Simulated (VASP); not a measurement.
# Cs₂SnI₆: on-the-fly training of a machine-learned force field

Cs₂SnI₆, Fm-3m (no. 225), 36 atoms in the cell. LDA, machine-learned force field (on-the-fly training); PAW potentials Cs_sv, I, Sn (LDA set).

Atoms in the training cell: 36; Target temperature (K): 500; Ensemble of the training: NpT, Langevin, temperature ramp.

## Input

INCAR:
```
PREC = Normal
ENCUT = 290
EDIFF = 1E-6
ISMEAR = 0
SIGMA = 0.05
ALGO = Normal
LREAL = Auto
LASPH = T
NELM = 80
NELMIN = 4
LWAVE = F
LCHARG = F
GGA = CA
NCORE = 4
IBRION = 0
NSW = 3000
POTIM = 3
TEBEG = 150
TEEND = 650
ISYM = 0
MDALGO = 3
LANGEVIN_GAMMA = 10 10 10
ISIF = 3
RANDOM_SEED = 523446 0 0
LANGEVIN_GAMMA_L = 5
PMASS = 100
ML_LMLFF = T
ML_MODE = train
NWRITE = 0
ML_MCONF = 600
ML_MB = 1200
```

KPOINTS:
```
k-points
0
Gamma
  1 1 1
```

POSCAR:
```
Cs2SnI6
1.0
   11.627600000000      0.000000000000      0.000000000000
    0.000000000000     11.627600000000      0.000000000000
    0.000000000000      0.000000000000     11.627600000000
Cs I Sn
8 24 4
Direct
    0.745861924601      0.743166127168      0.748718420196
    0.252169554705      0.255862154869      0.750566099966
    0.247148264540      0.745950426458      0.253863630177
    0.758435703204      0.251407524042      0.243635856080
    0.245055220998      0.258256316466      0.251046901031
    0.741061948248      0.749568116243      0.243997595514
    0.746752787708      0.247481823472      0.746319205829
    0.252855508292      0.749674467791      0.746958454412
    0.502113786989      0.504282166434      0.746161775578
   -0.001324762426     -0.005060789962      0.753746495451
   -0.006653576388      0.500106765252      0.254444504415
    0.498429575746     -0.005407443523      0.252595603923
    0.494368594198      0.493006938253      0.246519925002
   -0.005724396804      0.006038887309      0.249057689923
   -0.010309006291      0.501404222038      0.739674992117
    0.500170579759      0.000225147026      0.735099431414
    0.498795507979      0.753320088592      0.504964053795
   -0.006096426475      0.258448396735      0.494329150832
   -0.001709506137      0.750303043955      0.007475650808
    0.502932057001      0.267188070984      0.003312375963
    0.759000277617      0.504338038166      0.496869801837
    0.254278643676      0.006968190518      0.497953744031
    0.255614231301      0.499890484053      0.003143640095
    0.752757021181     -0.000786208102      0.001250721191
    0.500531613429      0.240896622796      0.504622362533
   -0.006700339924      0.739162080143      0.493382167628
    0.004989708688      0.243499211692     -0.005010679995
    0.494137974849      0.747533094039     -0.005443121517
    0.238795903144      0.503168287845      0.493824825103
    0.743696175217     -0.000034890469      0.497702008840
    0.745080867789      0.506908253633     -0.002667244243
    0.238861803508     -0.009477858054     -0.001056621058
   -0.001817694161      0.001367905192     -0.002395565336
    0.497530160327      0.496277912478     -0.002682031231
    0.500826791632     -0.001962671887      0.500518293644
    0.009810384946      0.502472314927      0.491867161691
```

Commands:
```
cat potpaw_LDA.64/Cs_sv/POTCAR potpaw_LDA.64/I/POTCAR potpaw_LDA.64/Sn/POTCAR > POTCAR
# POSCAR: the crystal's sites, moved at random by about 0.06 A along each axis
mpirun -np 8 vasp_gam > vasp.out
cp ML_ABN ../ML_AB.train
cp ML_FFN ../ML_FF.train
```

## Result

- MD steps with a DFT calculation: 264
- MD steps: 3000
- Force error on the training data while learning (meV/Å): 35.6
- Energy error on the training data while learning (meV/atom): 1.156
- Last threshold of the force error (eV/Å): 0.0282

Errors on the training data as learning went on:

| MD step | Energy (meV/atom) | Forces (meV/Å) | Stress (kbar) |
|---|---|---|---|
| 1 | 3.144 | 35.9 | 15.08 |
| 7 | 0.014 | 17.9 | 0.04 |
| 12 | 0.011 | 16.3 | 0.07 |
| 35 | 0.110 | 18.0 | 0.06 |
| 122 | 0.388 | 20.1 | 0.26 |
| 372 | 0.306 | 23.5 | 0.41 |
| 703 | 0.422 | 26.3 | 0.46 |
| 1164 | 0.638 | 27.7 | 0.48 |
| 1668 | 0.879 | 29.4 | 0.46 |
| 1928 | 1.005 | 30.6 | 0.46 |
| 2134 | 0.991 | 31.6 | 0.45 |
| 2434 | 1.097 | 33.0 | 0.44 |
| 2708 | 1.164 | 34.4 | 0.47 |
| 3000 | 1.156 | 35.6 | 0.48 |

DFT calculations in each fifth of the run: 72, 44, 38, 56, 54.

ML_LOGFILE:
```
ML_LOGFILE 0.2.5

* MEMORY INFORMATION ********************

Estimated memory consumption for ML force field generation (MB):

Persistent allocations for force field  :    462.6
|
|-- CMAT for basis  :     62.9
|-- SINV for basis  :     10.9
|-- FMAT for basis  :    291.5
|-- DESC for basis  :     10.6
|-- DESC product matrix  :      5.7

Persistent allocations for ab initio data     :      1.9
|
|-- Ab initio data  :      1.9
|-- Ab initio data (new)  :      0.1

Temporary allocations for sparsification  :     99.2
|
|-- SVD matrices  :     99.1

Other temporary allocations  :     33.7
|
|-- Descriptors  :      4.0
|-- Regression  :     25.1
|-- Prediction  :      4.7

Total memory consumption  :    613.1

********************

* MACHINE LEARNING SETTINGS ********************

General settings
------------------------------------------------------------
Machine learning operation mode in strings (supertag)  :         train (I) ML_MODE
Machine learning operation mode  :             0     ML_ISTART
Machine learning force field type  :        kernel     ML_TYPE
Controls the verbosity of the output at each MD step when machine learning is used  :             1     ML_OUTPUT_MODE
[... 436 lines left out ...]

Program part                                         system clock (sec)       cpu time (sec)
---------------------------------------------------|--------------------|-------------------
Setup (file I/O, parameters,...)                   |              0.571 |              0.416
Descriptor and design matrix                       |            117.560 |            105.829
Sparsification of configurations                   |             13.654 |             12.463
Regression                                         |             25.728 |             23.488
Prediction                                         |            206.694 |            184.628
---------------------------------------------------|--------------------|-------------------
TOTAL                                              |            364.207 |            326.824

********************
```

Limits: These errors are on the data that the field was fitted to, not on fresh structures; the cell changed its shape by 4 % in training, so part of the data may belong to another structure.

VASP 6.6.1 took 2048 s on 8 cores (AMD EPYC 9R45 (Zen 5)), a shared host.
